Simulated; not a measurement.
# Cu2Se: the cell at several levels of theory

An exercise on one series of results from a longer session: the logs are not shown, and one member is left open.

Program: an electronic-structure code. PAW datasets, plane waves, zero pressure. (Simulation; spin polarisation is off.)

### The cell

Space group F-43m (No. 216), cubic; a = 5.840 Å in the conventional setting, 16.60 Å³ an atom. Around Cu lie 4 Cu at 2.53 Å and 4 Se at 2.53 Å; around Cu lie 4 Cu at 2.53 Å; around Se lie 4 Cu at 2.53 Å.

Structure file:

Space group F-43m (No. 216). a = 5.840 Å, b = 5.840 Å, c = 5.840 Å, α = 90.00°, β = 90.00°, γ = 90.00°
```json
{"atom": "Cu", "site": "4d", "symmetry": "-43m", "x": "0.2500", "y": "0.2500", "z": "0.7500"}
{"atom": "Cu", "site": "4b", "symmetry": "-43m", "x": "0.5000", "y": "0.0000", "z": "0.0000"}
{"atom": "Se", "site": "4a", "symmetry": "-43m", "x": "0.0000", "y": "0.0000", "z": "0.0000"}
```

The first run:

The input, input.yaml:

```yaml
crystal:
  lattice:
    - [0.0, 2.92, 2.92]
    - [2.92, 0.0, 2.92]
    - [2.92, 2.92, 0.0]
  atoms:
    - { symbol: Cu, position: [0.25, 0.25, 0.25] }
    - { symbol: Cu, position: [0.5, 0.5, 0.5] }
    - { symbol: Se, position: [0.0, 0.0, 0.0] }
kpoints:
  mp_grid: { grid: [8, 8, 8] }
hamiltonian:
  xc: pbe
scf:
  occupations: { method: fermi_dirac, width: 0.02 }
relax:
  f_tol: 0.005
  cell: {}
```

Launch:

```sh
> dft run input.yaml --threads 2 --pin off --max-ram 2211MiB --backend cpu --events-out ev --progress --plain --runs-dir out
```

Steps of the session up to this table: Relaxing with PBE; Relaxing with r2SCAN; PBEsol: cell and atoms; Relaxation with LDA; HSE06: cell and atoms.

One of the session's tables, all rows but one given; the rest of the session is left out.

| level | a (Å) | volume (Å³/atom) |
| --- | --- | --- |
| PBE | ? | ? |
| r2SCAN | 5.739 | 15.754 |
| PBEsol | 5.692 | 15.366 |
| LDA | 5.626 | 14.836 |
| HSE06 | 5.781 | 16.102 |

Q: Estimate the row for PBE from the others.

**Answer.** a (Å): 5.803; volume (Å³/atom): 16.285. In the column «a (Å)» it is the highest.

In words: From the start to the first minimum the volume moved by -1.9 %. LDA gives the smallest cell and PBE the largest; they differ by 9.8 % in volume, a mean of 3.2 % in length. The meshes differ: PBE 8×8×8, r2SCAN 8×8×8, PBEsol 8×8×8, LDA 8×8×8, HSE06 6×6×6.

Caveats from the session: Warnings in the runs' records: filled band counts differ across k points.

Wall times with 3 atoms in the input: PBE relaxation, 8.3 s; PBEsol relaxation, 10 s; LDA relaxation, 11 s; r2SCAN relaxation, 25 s; HSE06 relaxation, 2.4 min. They ran on 2 threads of Arm Neoverse V1. The times give a sense of scale, and aren't a controlled comparison. The hosts were shared with other jobs. The program was a development build.
